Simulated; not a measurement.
Mechanical response of CaIn (Pm-3m)

```
Ca In
1.0
     3.79381    0.00000    0.00000
     0.00000    3.79381    0.00000
     0.00000    0.00000    3.79381
Ca In
1 1
Cartesian
  0.0000 0.0000 0.0000
  1.8969 1.8969 1.8969
```

Conventional cell: a = 3.794 Å, b = 3.794 Å, c = 3.794 Å, α = 90.00°, β = 90.00°, γ = 90.00°. Around Ca (atom 1) lie 8 In at 3.29 Å. In (atom 2) is surrounded by 8 Ca at 3.29 Å.

Level of theory, where no other is named: PBEsol, all-electron LAPW, scalar-relativistic. k mesh 12×12×12, Fermi-Dirac smearing of 0.100 eV, basis error target 0.5 meV/atom. The cell was relaxed by PAW under this functional. The structure is one entry of a database and needn't be the stable phase.

The cell is cubic and carries a residual pressure of 0.02 GPa at this level. Each strain component that symmetry leaves independent is applied at ±0.005 and ±0.01, the ions relax wherever a strain frees them, and the stress (tension positive, GPa) is read. Shears are engineering strains, γ = 2ε.

| strain | size | σxx | σyy | σzz | σyz | σxz | σxy |
| --- | --- | --- | --- | --- | --- | --- | --- |
| xx | -0.01 | -0.5326 | -0.3514 | -0.3514 | 0.0000 | 0.0000 | 0.0000 |
| xx | -0.005 | -0.2680 | -0.1820 | -0.1820 | 0.0000 | 0.0000 | 0.0000 |
| xx | +0.005 | 0.2260 | 0.1487 | 0.1487 | 0.0000 | 0.0000 | 0.0000 |
| xx | +0.01 | 0.4563 | 0.3098 | 0.3098 | 0.0000 | 0.0000 | 0.0000 |
| yz | -0.01 | -0.0222 | -0.0207 | -0.0207 | -0.4083 | 0.0000 | 0.0000 |
| yz | -0.005 | -0.0170 | -0.0166 | -0.0166 | -0.2042 | 0.0000 | 0.0000 |
| yz | +0.005 | -0.0170 | -0.0166 | -0.0166 | 0.2042 | 0.0000 | 0.0000 |
| yz | +0.01 | -0.0222 | -0.0207 | -0.0207 | 0.4083 | 0.0000 | 0.0000 |

The slope is [8(σ(+δ) − σ(−δ)) − (σ(+2δ) − σ(−2δ))]/(12δ), and the program imposes the crystal's symmetry on the matrix.

Question: What are the independent elastic constants?

Answer: C11 = 49.4, C12 = 33.1, C44 = 40.8 GPa.

Question: Do they meet the Born conditions?

Answer: C11 − C12 = 16.3, C11 + 2C12 = 115.5 and C44 = 40.8 GPa must all be positive, so the crystal is elastically stable; that says nothing yet of its phonons.

Question: What moduli does a random aggregate of grains have?

Answer: B = (C11 + 2C12)/3 = 38.5 GPa. G_V = (C11 − C12 + 3C44)/5 = 27.8 and G_R = 5(C11 − C12)C44/(4C44 + 3(C11 − C12)) = 15.7, so G_H = 21.7 GPa. Then E = 9BG/(3B + G) = 54.9 GPa, ν = (3B − 2G)/(6B + 2G) = 0.263 and B/G = 1.77, on the ductile side of Pugh's 1.75 (a rule of thumb).

Question: With the density of 4.711 g/cm³, how fast does sound travel, and what Debye temperature follows?

Answer: 

```tsv
direction	slow (m/s)	middle (m/s)	fast (m/s)
[100]	2944	2944	3238
[110]	1316	2944	4174
[111]	2011	2011	4442
```

The mean of v⁻³ over directions and branches gives v_m = 2268 m/s and θ_D = (ħ/k_B) v_m (6π²n)^(1/3) = 224 K, n being atoms per volume. Young's modulus spans 23 to 91 GPa over directions, and the universal anisotropy index is 3.84.

Question: How far do the constants move if PAW replaces LAPW in the same cell?

Answer: 

```
constant  LAPW (GPa)  PAW (GPa)  difference
     C11        49.4       49.3        -0.1
     C12        33.1       33.1         0.0
     C44        40.8       40.8         0.0
```

Question: How do the constants change if the ions are clamped to the homogeneous strain?

Answer: None moves by more than 0.3 GPa: by symmetry a homogeneous strain puts no force on these sites.

Keep in mind: responses of metals move with mesh and smearing; the frozen-core PAW files of the compared runs were fitted under PBE, their cores solved anew for this functional.

Run times: 3 timed runs behind this (PBEsol elastic-constant; inputs of 2 atoms) needed 78 s to 5.7 min of wall time each, on one thread of Arm Neoverse V2. Launch command: `dft run input.yaml --threads 1 --pin off --max-ram 2560MiB --backend cpu --events-out ev --progress --plain --runs-dir out`. The hosts were shared, so the times are rough. The program was a development build.
